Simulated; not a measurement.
Here is a calculation.

File input.yaml:

```yaml
crystal:
  lattice:
    - [2.0327141219, 1.1735880455, 3.7165943]
    - [-2.0327141219, 1.1735880455, 3.7165943]
    - [0.0, -2.3471760909, 3.7165943]
  atoms:
    - { symbol: Sb, position: [0.77090159, 0.77090159, 0.77090159] }
    - { symbol: As, position: [0.22910041, 0.22910041, 0.22910041] }
hamiltonian:
  xc: pbesol
  pseudopotentials: { kind: paw_fr }
magnetization:
  noncollinear: true
  spin_orbit: true
kpoints:
  mp_grid: { grid: [8, 8, 8] }
  band_path:
    path:
      - [[0.0, 0.0, 0.0], [0.5, 0.0, 0.0], [0.5, 0.2331403558, -0.2331403558]]
      - [[0.7668596442, 0.5, 0.2331403558], [0.5, 0.5, 0.5], [0.0, 0.0, 0.0], [0.3665701779, 0.0, -0.3665701779]]
      - [[0.6334298221, 0.3665701779, 0.0], [0.5, 0.5, 0.0], [0.6334298221, 0.6334298221, 0.2331403558], [0.5, 0.5, 0.5]]
      - [[0.5, 0.0, 0.0], [0.7668596442, 0.3665701779, 0.3665701779]]
    npoints: 14
scf:
  occupations: { method: fermi_dirac, width: 0.05 }
  n_extra_bands: 6
output:
  forces: true
  stress: true
  eigenvalues: true
  fatbands: true
```

Potentials or basis: built-in PAW.

Launch:

```bash
$ dft run input.yaml --threads 2 --pin off --max-ram 5632MiB --backend cpu --events-out ev --progress --plain --runs-dir out
```

Question: What does it give for the band gap on the k mesh?

Answer: None (metal or under the smearing width).

Question: What does it give for the pressure?

Answer: -1.7 GPa.

Question: Predict the largest force.

Answer: 0.098 eV/Å.

Forces in eV/Å, atoms in the order of the input:
```
Sb   0.000  0.000 -0.098
As   0.000  0.000  0.098
```

Caveat: the PAW data sets come from PBE, with cores solved anew for the run's functional, which leaves a small shift of forces and pressure.

The PBEsol band structure with spin-orbit coupling behind this (2 atoms in its input) took 62 s of wall time on 2 threads of Intel Xeon at 2.5 GHz (Skylake/Cascade Lake), with a peak memory of 0.65 GiB. The host was shared with other jobs. The program was a development build.
